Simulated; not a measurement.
Crystal: MgSe.

```
Se Mg
1.0
     0.00000    2.72550    2.72550
     2.72550    0.00000    2.72550
     2.72550    2.72550    0.00000
Se Mg
1 1
Direct
  0.50000 0.50000 0.50000
  0.00000 0.00000 0.00000
```

A run of the program on this cell left the log below. Logs are shortened: lines on timing, memory, paths and dates and some standing lists are left out, and cuts for length are marked.

```text
Warning: RAYON_NUM_THREADS=2 ignored (pool sized by the plan → 2); use --threads N
scf.n_extra_bands = 6 over 13 filled bands (N_el = 26.0): the run solves 19 bands
Engine: dft, x86_64-unknown-linux-gnu
Pseudopotentials: kind: paw
Pseudopotential: Se, paw, valence charge 16, recommended cutoff 420 eV (normal), Se.paw
Pseudopotential: Mg, paw, valence charge 10, recommended cutoff 420 eV (normal), Mg.paw
Functional definition: SPW92
  exchange = slater_x
  correlation = pw_c
Crystal: 2 atoms, lattice volume = 40.492 Å³
Basis set: ecut = 420 eV, 749 PW (Γ)
Bands: 19, of which v1, the nominal top of the filled ones, is band 13 counted from 1 (12 counted from 0)
Symmetry: 48 space group operations
Space group: Fm-3m (ITA 225), of the structure as read, at distance tolerance 3.4e-5 Å
k-points: 29 of 512
Non-local potential: Se, projectors of the file, l = 0: 2, l = 1: 2, l = 2: 3, l = 3: 1
Non-local potential: Mg, projectors of the file, l = 0: 3, l = 1: 2, l = 2: 1
PAW form: soft (Blöchl's): semilocal exchange-correlation on the pseudo side does not see the compensation charge
PAW frozen core: Se, regenerated for the run's functional, and the local potential with it (the file was generated under x = pbe(κ = 0.804, μ = 0.2195149727645171), c = pbe(β = 0.06672455060314922))
PAW frozen core: Mg, regenerated for the run's functional, and the local potential with it (the file was generated under x = pbe(κ = 0.804, μ = 0.2195149727645171), c = pbe(β = 0.06672455060314922))
PAW one-centre angular grid: Se, 590 points (default); XC on 64 Gauss nodes
PAW one-centre angular grid: Mg, 110 points (default); XC on 64 Gauss nodes
Initial density: superposition of atomic densities (neutral atoms: chi_scale 0, normalization atom), corrected by the library's trained network
Initial wavefunctions: pseudopotential atomic-orbital guess
Functional: x = slater, c = lda
SCF iter   1: F=—  HF=-7287.443411 eV  |F-HF|=—  |Δ(HF+E_count)|=         —  Δρ=5.94e-3  dr2=5.27e-3  ethr=1.77e-3  ⟨swp⟩=5.8  Hψ=2674  notcnv=0  defer=4
preconditioner: auto → none  [insulator: Δε(μ)=1.658 eV  Ē_g=12.814 eV  σ=0.050 eV  W_gap=1.00  n_scr=14 (ndim 8)  ℏωp=16.5 eV  f_vac=0.000  D(μ)=0.00/eV (n_scr^D=0)  ε∞_Penn≈2.7]
SCF iter   2: F=—  HF=-7287.438881 eV  |F-HF|=—  |Δ(HF+E_count)|=   4.53e-3  Δρ=2.28e-3  dr2=1.10e-3  ethr=2.03e-5  ⟨swp⟩=2.0  Hψ=1254  notcnv=0  defer=25
SCF iter   3: F=—  HF=-7287.438489 eV  |F-HF|=—  |Δ(HF+E_count)|=   3.92e-4  Δρ=6.10e-4  dr2=1.17e-4  ethr=4.24e-6  ⟨swp⟩=2.0  Hψ=877  notcnv=0  defer=25
SCF iter   4: F=—  HF=-7287.438437 eV  |F-HF|=—  |Δ(HF+E_count)|=   5.13e-5  Δρ=1.62e-4  dr2=5.11e-6  ethr=4.50e-7  ⟨swp⟩=2.0  Hψ=856  notcnv=0  defer=25
SCF iter   5: F=—  HF=-7287.438437 eV  |F-HF|=—  |Δ(HF+E_count)|=   8.28e-8  Δρ=2.07e-5  dr2=1.94e-7  ethr=1.96e-8  ⟨swp⟩=2.0  Hψ=815  notcnv=0  defer=25
SCF iter   6: F=-7287.438437 eV  HF=-7287.438437 eV  |F-HF|=4.30e-9  |Δ(HF+E_count)|=   3.75e-8  Δρ=3.84e-6  dr2=8.25e-9  ethr=3.85e-10  ⟨swp⟩=7.1  Hψ=2026  notcnv=0
SCF 1 converged in 6 iterations: F = -7287.438437 eV  dr2 = 8.25e-9
  greatest PAW one-centre occupation: 1.000 electrons in one spin orbital (limit 2), on the Mg atom at site 1 (counted from 0), in its partial waves of l = 0
NSCF: frozen V_eff on 142 k-points
SCF converged after 6 iterations
Free energy (F): -7287.438437 eV
Harris-Foulkes:  -7287.438437 eV  (|F-HF|=4.30e-9)
Internal energy: -7287.438437 eV  (E = F + TS)
E sigma→0 (E₀):  -7287.438437 eV
Fermi energy:    8.360976 eV
--- Per-component energies (eV) ---
  E_band       = -707.631605
  E_kinetic    = 197.840786
  E_local      = -3831.692581  (includes V_loc(G=0)·N_el)
  E_nonlocal   = -494.077009
  E_hartree    = 1686.534319
  E_xc         = -133.994065
  E_vxc        = -138.024633  (∫ρ·V_xc dr)
  E_paw        = -2097.959234  (= ΣΔE_a)
  E_vpaw       = 185.249194  (= ΣTr[D̂ρ^β])
  E_aug_tail   = -0.000617  (compensation charges beyond the density's cutoff)
  E_ewald      = -2616.457878
  E_core_change = 2.367842  (= ΣΔE_core)
  E_smearing   = -0.000000  (= −TS)
  E_closure    = 0.000000  (closes the sum)
  Σ components = -7287.438437   (vs F -7287.438437, Δ=0.00e0)
--- Forces (eV/Å), atoms counted from 1 ---
  atom   1  Se    -0.00000000     0.00000000    -0.00000000
  atom   2  Mg    -0.00000000     0.00000000     0.00000000
  max |Σ_I F_I| component: 2.60e-30 eV/Å
--- Stress (GPa, compression-positive) ---
       -2.127397       0.000000      -0.000000
        0.000000      -2.127397       0.000000
       -0.000000       0.000000      -2.127397
  P = ⅓ Tr σ = -2.1274 GPa (-21.274 kbar)
--- Band table (eV; the first three rows and the last of 29) ---
  k-point 0: bands = ["-67.1059", "-38.8858", "-38.8858", "-38.8793", "-38.8793", "-38.8793", "-34.5311", "-34.5311", "-34.5311", "-5.4889", "7.5066", "7.5066", "7.5066", "9.8841", "14.8890", "14.8890", "14.8890", "17.4812", "17.4812"]
  k-point 1: bands = ["-67.1059", "-38.8858", "-38.8858", "-38.8793", "-38.8793", "-38.8793", "-34.5316", "-34.5311", "-34.5311", "-5.3561", "6.2545", "7.4060", "7.4060", "10.8841", "14.5574", "15.1083", "15.1083", "16.4111", "16.4111"]
  k-point 2: bands = ["-67.1059", "-38.8859", "-38.8859", "-38.8792", "-38.8791", "-38.8791", "-34.5329", "-34.5312", "-34.5312", "-5.0006", "4.4539", "7.1886", "7.1886", "11.4836", "14.5085", "14.5085", "15.1654", "17.0460", "17.0460"]
  k-point 28: bands = ["-67.1057", "-38.8859", "-38.8858", "-38.8791", "-38.8791", "-38.8786", "-34.5334", "-34.5334", "-34.5323", "-4.0223", "4.1782", "4.1782", "4.9241", "11.9362", "14.3600", "15.0240", "15.0240", "20.4357", "20.4357"]
```

What input gives this log?

Band structure with LDA, no spin polarisation. The files as run (others can give the same):

input.yaml
```yaml
crystal:
  lattice:
    - [0.0, 2.7255, 2.7255]
    - [2.7255, 0.0, 2.7255]
    - [2.7255, 2.7255, 0.0]
  atoms:
    - { symbol: Se, position: [0.5, 0.5, 0.5] }
    - { symbol: Mg, position: [0.0, 0.0, 0.0] }
hamiltonian:
  xc: lda
  pseudopotentials: { kind: paw }
kpoints:
  mp_grid: { grid: [8, 8, 8] }
  band_path:
    path:
      - [[0.0, 0.0, 0.0], [0.5, 0.0, 0.5], [0.5, 0.25, 0.75], [0.375, 0.375, 0.75], [0.0, 0.0, 0.0], [0.5, 0.5, 0.5], [0.625, 0.25, 0.625], [0.5, 0.25, 0.75], [0.5, 0.5, 0.5], [0.375, 0.375, 0.75]]
      - [[0.625, 0.25, 0.625], [0.5, 0.0, 0.5]]
    npoints: 14
scf:
  occupations: { method: fermi_dirac, width: 0.05 }
  n_extra_bands: 6
output:
  forces: true
  stress: true
  eigenvalues: true
  fatbands: true
```

Potentials or basis: built-in PAW.
The run is started by
```sh
$ dft run input.yaml --threads 2 --pin off --max-ram 5632MiB --backend cpu --events-out ev --progress --plain --runs-dir out
```

Caveat: the PAW data sets come from PBE, with cores solved anew for the run's functional, which leaves a small shift of forces and pressure.
